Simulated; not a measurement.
# HgTe with iodine replacing Te: gradients before and after relaxing the atoms

Start: a supercell of HgTe (space group P3_221) built from a Materials Project structure (computed, not necessarily an observed phase), with all atoms left at the host's positions.

Space group C2 (No. 5); a = 16.1528, b = 9.3259, c = 10.4080 Å.

| site | Wyckoff | site symmetry | x | y | z |
| --- | --- | --- | --- | --- | --- |
| Hg1 | 2a | 2 | 0.0000 | 0.3442 | 0.0000 |
| Hg2 | 4c | 1 | 0.7500 | 0.5942 | 0.0000 |
| Hg4 | 2a | 2 | 0.0000 | 0.8442 | 0.0000 |
| Hg5 | 4c | 1 | 0.0779 | 0.0779 | 0.6667 |
| Hg6 | 4c | 1 | 0.8279 | 0.3279 | 0.6667 |
| Hg7 | 4c | 1 | 0.3279 | 0.3279 | 0.6667 |
| Hg8 | 4c | 1 | 0.0779 | 0.5779 | 0.6667 |
| I | 2b | 2 | 0.0000 | 0.2569 | 0.5000 |
| Te14 | 4c | 1 | 0.7500 | 0.5069 | 0.5000 |
| Te16 | 2b | 2 | 0.0000 | 0.7569 | 0.5000 |
| Te17 | 4c | 1 | 0.1216 | 0.1216 | 0.1667 |
| Te18 | 4c | 1 | 0.8716 | 0.3716 | 0.1667 |
| Te19 | 4c | 1 | 0.3716 | 0.3716 | 0.1667 |
| Te20 | 4c | 1 | 0.1216 | 0.6216 | 0.1667 |

One atom of each set is listed; the run and its k-mesh use a cell of 24 atoms with edges of 9.33, 9.33, 10.41 Å.

Computed with an electronic-structure code: DFT, PBE, plane waves and PAW, scalar-relativistic, 420 eV cutoff, Γ-centred 3×3×2 k-points, Fermi–Dirac smearing 0.01 eV, cell charge +1.

The largest force at the start is 0.83 eV/Å. Relaxing the ions at fixed cell moves them by 0.730 Å at most (atom 5, Hg) and 0.249 Å rms.

```csv
site,moved (Å),first shell before,first shell after,V_zz before (10²¹ V/m²),η before
Hg1,0.391,"2 Te at 2.72 Å, angle 169°; also 2 Te at 3.34 Å",4 Te at 2.80–3.11 Å,-42.0,0.09
Hg4,0.028,"2 Te at 2.72 Å, angle 169°; also 2 Te at 3.34 Å","2 Te at 2.71 Å, angle 175°",-41.2,0.08
Hg5,0.730,"1 Te at 2.72 Å, 1 I at 2.72 Å, angle 169°; also 2 Te at 3.34 Å","3 Te at 2.79–3.00 Å, 1 I at 2.96 Å",-31.4,0.16
Hg6,0.229,"2 Te at 2.72 Å, angle 169°; also 1 Te at 3.34 Å, 1 I at 3.34 Å",3 Te at 2.75–3.14 Å; also 1 Te at 3.52 Å,-45.8,0.28
I,0.210,"2 Hg at 2.72 Å, angle 104°; also 2 Hg at 3.34 Å","2 Hg at 2.96 Å, angle 132°",-39.1,0.58
Te14,0.037,"2 Hg at 2.72 Å, angle 104°; also 2 Hg at 3.34 Å",3 Hg at 2.76–3.00 Å; also 1 Hg at 3.42 Å,-35.9,0.60
Te16,0.060,"2 Hg at 2.72 Å, angle 104°; also 2 Hg at 3.34 Å",4 Hg at 2.72–3.18 Å,-38.7,0.49
Te18,0.021,"2 Hg at 2.72 Å, angle 104°; also 2 Hg at 3.34 Å",3 Hg at 2.74–2.92 Å,-34.7,0.61
Te19,0.112,"2 Hg at 2.72 Å, angle 104°; also 2 Hg at 3.34 Å","2 Hg at 2.71–2.79 Å, angle 110°; also 2 Hg at 3.25–3.29 Å",-44.3,0.70
Te20,0.039,"2 Hg at 2.72 Å, angle 104°; also 2 Hg at 3.34 Å",2 Hg at 2.74–2.76 Å; also 1 Hg at 3.14 Å,-37.5,0.58
```

Question: What are V_zz and η after the relaxation?

Answer: 

| site | V_zz after | η after | change of V_zz |
| --- | --- | --- | --- |
| Hg1 | -27.0 | 0.37 | +15.07 |
| Hg4 | -42.9 | 0.10 | -1.70 |
| Hg5 | 18.83 | 0.74 | – |
| Hg6 | -38.5 | 0.65 | +7.22 |
| I | 34.4 | 0.39 | – |
| Te14 | -25.0 | 0.78 | +10.94 |
| Te16 | -28.9 | 0.78 | +9.79 |
| Te18 | -21.7 | 0.83 | +12.98 |
| Te19 | -32.7 | 0.75 | +11.65 |
| Te20 | -34.3 | 0.66 | +3.20 |

The largest change of V_zz along a kept axis is on Hg1, from -42.0 to -27.0. The whole tensor moves most on Te19, by 31.11 along its most changed direction. In per cent, |V_zz| changes by -36 to +4 on Hg, -37 to -9 on Te (all sites that start above 0.5, bar those whose gradient vanishes or changes sign or whose main axis turns by over 40°). Where |V_zz| stays above 0.1 and the axes keep their order, η moves most on Hg6, from 0.28 to 0.65. On I, Hg5 the largest principal value lies along another axis in the second run, so the two V_zz can't be compared directly. The table leaves out 4 of the 14 sites, with |V_zz| up to 42.66; their tensors move by 8.65 at most along any direction. The statements above cover all sites. The host's own positions weren't relaxed first, so part of the change far from the defect can be the host's relaxation.

The defect repeats with the cell of 24 atoms, so it feels its images: sites between two images don't show the values beside a lone defect, and zeros or small values of η there can come from the images' arrangement. Hg and Te carry a gradient in the pure host already, so the values there aren't the defect's effect alone. A uniform background compensates the cell's charge. Spin–orbit coupling is left out, which by the program's warning shifts gradients at and beside heavy atoms such as Hg by some per cent, and by up to a factor of two.
Before: The neighbours have not yet relaxed around the defect (largest force 0.83 eV/Å), so a real crystal will differ.
After: The relaxation keeps the site symmetry 2 of the start, so the impurity can move only along its axis; a start off the site could end lower.

Cost: of two timed runs behind this (inputs of 24 atoms), the shorter took 96 s of wall time and the longer 6.8 min, on 4 threads of Arm Neoverse V1. Launch command: `dft run input.yaml --threads 4 --pin off --max-ram 8192MiB --backend cpu --events-out ev --progress --plain --runs-dir out`. The machines were shared, so the times are rough. The program was a development build.
